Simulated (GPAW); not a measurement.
Runs of GPAW 26.7.0 on V. Symmetry: Im-3m, No. 229, cubic system. The conventional cell has a = 3.029 Å, b = 3.029 Å, c = 3.029 Å, α = 90.00°, β = 90.00°, γ = 90.00°. V (site symmetry m-3m) is surrounded by 8 V at 2.62 Å. 

```tsv
task	level	potentials or basis	cell	k mesh	optimizer	fmax	max steps	convergence	band path	gap on the mesh (eV)	pressure (GPa)	moment (μB)	relaxed volume (Å³/atom)
relaxation of cell and atoms	PBEsol+D4	PAW data sets generated in the run's folder for this functional, pw	relaxed	12 × 12 × 12	BFGS	0.05 eV/Å	100	density=1e-05 forces=0.0001	-	none	0.3	0.00	12.88
band structure	BP86	PAW data sets generated in the run's folder for this functional, pw	as given	10 × 10 × 10	-	-	-	-	GHNGPH,PN	-	-4.6	0.00	-
relaxation of cell and atoms	RPBE+D3(BJ)	the program's PAW data sets (release 1.2.1) made for this functional, pw	relaxed	12 × 12 × 12	FIRE	0.05 eV/Å	100	density=1e-05 forces=0.0001	-	none	-0.4	0.00	(a)
relaxation of cell and atoms	PBEsol+D3(BJ)	PAW data sets generated in the run's folder for this functional, pw	relaxed	12 × 12 × 12	LBFGS	0.01 eV/Å	60	density=1e-05 forces=0.0001	-	none	0.0	0.00	12.48
```

Alike in all rows: spin collinear, ferromagnetic start; cutoff (eV) 600; smearing fermi-dirac 0.05 eV.

**Question.** Estimate the missing entries.

**Answer.** (a) 10.85.

Caveats: each step starts from the last one's moments, so a moment once lost doesn't come back (some runs); the real-space grid changes only in steps as the cell moves (some runs); pairwise dispersion overbinds metals, which lowers pressure and volume (some runs); the volume moved by over 15 % at a fixed basis, so the end points are rough (some runs); the volume moved by -22 % from the deposited cell, more than functionals usually miss (some runs); the volume moved by -10 % from the deposited cell, more than functionals usually miss (some runs).

A gap of «none» marks a metal or a gap under the smearing width.

Runs at the PBE level aren't shown here.

Wall times: BP86 band structure, 25 s; PBEsol+D4 cell relaxation, 47 s; PBEsol+D3(BJ) cell relaxation, 53 s; RPBE+D3(BJ) cell relaxation, 2.2 min. They ran on one thread of Arm Neoverse V2. This isn't a like-for-like benchmark. The hosts were shared with other jobs, which can slow a run.
